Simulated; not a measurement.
SiO2:

```
Si O
1.0
     4.91656    0.00000    0.00000
    -2.45828    4.25786    0.00000
     0.00000    0.00000    5.43163
Si O
3 6
Direct
  0.46880 0.00000 0.66667
  0.53120 0.53120 0.00000
  0.00000 0.46880 0.33333
  0.73144 0.14454 0.45218
  0.85546 0.58690 0.11885
  0.41310 0.26856 0.78551
  0.26856 0.41310 0.21449
  0.58690 0.85546 0.88115
  0.14454 0.73144 0.54782
```

The cell comes from a database or a generator and needn't be the stable form of this composition.

| Quantity | Value |
| --- | --- |
| Program | unnamed code |
| Task | relaxation of cell and atoms |
| Functional | PBE |
| Potentials or basis | built-in PAW |
| Cutoff | 420 eV (not typed: the program's choice for these potentials) |
| k mesh | 6 × 6 × 5 |
| Occupations | fermi-dirac, width 0.05 eV |
| Spin | no spin polarisation |

At the start: volume 12.63 Å³/atom.

**Question.** How do energy, volume and symmetry change on relaxing?

**Answer.** It ends after 10 steps and the volume is 13.36 Å³/atom (+5.7 %); space group P3_221 (No. 154, to 0.05 Å).

The path:
```tsv
step	energy change (eV)	largest force (eV/Å)	volume (Å³)
1	0.0000	0.2841	113.71
2	-0.0352	0.1413	115.51
3	-0.0440	0.0398	117.53
4	-0.0438	0.0397	118.41
5	-0.0428	0.0178	118.94
6	-0.0429	0.0011	118.95
7	-0.0685	0.0009	118.95
8	-0.0664	0.0048	119.89
9	-0.0653	0.0010	120.22
10	-0.0701	0.0011	120.22
```

Final structure:
```
Si O
1.0
     5.01973    0.00000    0.00000
    -2.50987    4.34722    0.00000
     0.00000    0.00000    5.50905
Si O
3 6
Direct
  0.47645 0.00000 0.66667
  0.52355 0.52355 0.00000
  0.00000 0.47645 0.33333
  0.74412 0.15858 0.46116
  0.84142 0.58554 0.12783
  0.41446 0.25588 0.79449
  0.25588 0.41446 0.20551
  0.58554 0.84142 0.87217
  0.15858 0.74412 0.53884
```

Caveat: the plane-wave basis is chosen anew once the cell has moved, so the energies of steps on either side of that aren't comparable; the pressure holds a Pulay correction of +0.6 GPa for the finite cutoff.

A run of the PBE cell relaxation behind this (9 atoms in its input) took 24 s (wall time) on 4 threads of AMD EPYC 7R13 (Zen 3), with a peak memory of 0.49 GiB. Command: `dft run input.yaml --threads 4 --pin off --max-ram 11264MiB --backend cpu --events-out ev --progress --plain --runs-dir out`. The host was shared with other jobs. The program was a development build.
